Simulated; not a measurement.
# SrAuSi3 (SrSi3Au-type): other levels of theory at one geometry

Task: rerun one cell of SrAuSi3 (SrSi3Au-type) with changes to the functional and spin–orbit coupling, and weigh what each level gives against its time.

Program: an electronic-structure code. Level of theory: DFT at several levels, plane waves, PAW. These are calculated values, not measurements.

**1. The starting structure**

The structure is tetragonal, space group I4mm (No. 107). The conventional cell has a = 4.434 Å, b = 4.434 Å, c = 10.029 Å, α = 90.00°, β = 90.00°, γ = 90.00°. Au (site symmetry 4mm) has 5 Si at 2.53 to 2.54 Å in its first shell of neighbours. Si (site symmetry 4mm) has 1 Au at 2.53 Å and 4 Si at 2.54 Å and 4 Sr at 3.36 Å in its first shell of neighbours. Si (site symmetry 2mm) is surrounded by 6 Si at 2.54 to 3.13 Å and 2 Au at 2.54 Å and 4 Sr at 3.29 to 3.40 Å. Sr (site symmetry 4mm) is surrounded by 13 Si at 3.29 to 3.82 Å and 5 Au at 3.41 to 3.68 Å.

As a file:

```cif
data_structure
_symmetry_space_group_name_H-M 'P 1'
_symmetry_Int_Tables_number 1
_cell_length_a 5.9138
_cell_length_b 5.9138
_cell_length_c 5.9138
_cell_angle_alpha 135.971
_cell_angle_beta 135.971
_cell_angle_gamma 64.026
_cell_volume 98.57
loop_
_atom_site_label
_atom_site_type_symbol
_atom_site_fract_x
_atom_site_fract_y
_atom_site_fract_z
_atom_site_occupancy
Au1 Au 0.63193 0.63193 0.00000 1
Si1 Si 0.37958 0.37958 0.00000 1
Si2 Si 0.25611 0.75611 0.50000 1
Si3 Si 0.75611 0.25611 0.50000 1
Sr1 Sr 0.99877 0.99877 0.00000 1
```

An earlier run at PBE left this cell at 19.713 Å³/atom and 0.00 GPa (10×10×10 mesh), no gap.

Levels to run: PBE+SOC; r²SCAN; PBEsol; LDA. Hardware: 4 threads of Arm Neoverse V2, shared host.

**2. PBE+SOC**

Contents of input.yaml:

```yaml
crystal:
  lattice:
    - [-2.2167585492, 2.2167585492, 5.0144809745]
    - [2.2167585492, -2.2167585492, 5.0144809745]
    - [2.2167585492, 2.2167585492, -5.0144809745]
  atoms:
    - { symbol: Au, position: [0.631928631, 0.631928631, 0.0] }
    - { symbol: Si, position: [0.3795831917, 0.3795831917, 0.0] }
    - { symbol: Si, position: [0.256108991, 0.756108991, 0.5] }
    - { symbol: Si, position: [0.756108991, 0.256108991, 0.5] }
    - { symbol: Sr, position: [0.9987712053, 0.9987712053, 0.0] }
basis:
  ecutwfc: 420
  ecutrho_ratio: 4
kpoints:
  mp_grid: { grid: [10, 10, 10] }
hamiltonian:
  xc: pbe
scf:
  occupations: { method: gaussian, width: 0.05 }
output:
  forces: true
  stress: true
  eigenvalues: true
  populations: true
  dos: { projected: true, de: 0.02 }
  write_density: true
  write_potential: true
  elf: true
  volumetric_format: npy
magnetization:
  noncollinear: true
  spin_orbit: true
```

On the command line:

```bash
dft run input.yaml --threads 4 --pin off --max-ram 7168MiB --backend cpu --events-out ev --progress --plain --runs-dir out
```

After this run come: r²SCAN; PBEsol; LDA.

Q: Predict the outcome of this session. Wanted: for each run, pressure.

As calculated:

| level | mesh | gap on the mesh (eV) | pressure (GPa) | time |
| --- | --- | --- | --- | --- |
| PBE | 10×10×10 | metal | 0.0 | 48 s* |
| LDA | 10×10×10 | metal | -5.2 | 7.3 s |
| PBEsol | 10×10×10 | metal | -3.2 | 7.4 s |
| PBE+SOC | 10×10×10 | metal | -0.4 | 52 s* |
| r²SCAN | 10×10×10 | metal | -1.5 | 16 s |

Times are on 4 threads of Arm Neoverse V2, shared host. * Includes bands or densities of states.

The pressure runs from -5.2 GPa (LDA) to 0.0 GPa (PBE); a negative pressure means that level wants a smaller cell, a positive one a larger cell. Every level gives a metal. Total energies of different levels have different zeros and can't be compared.
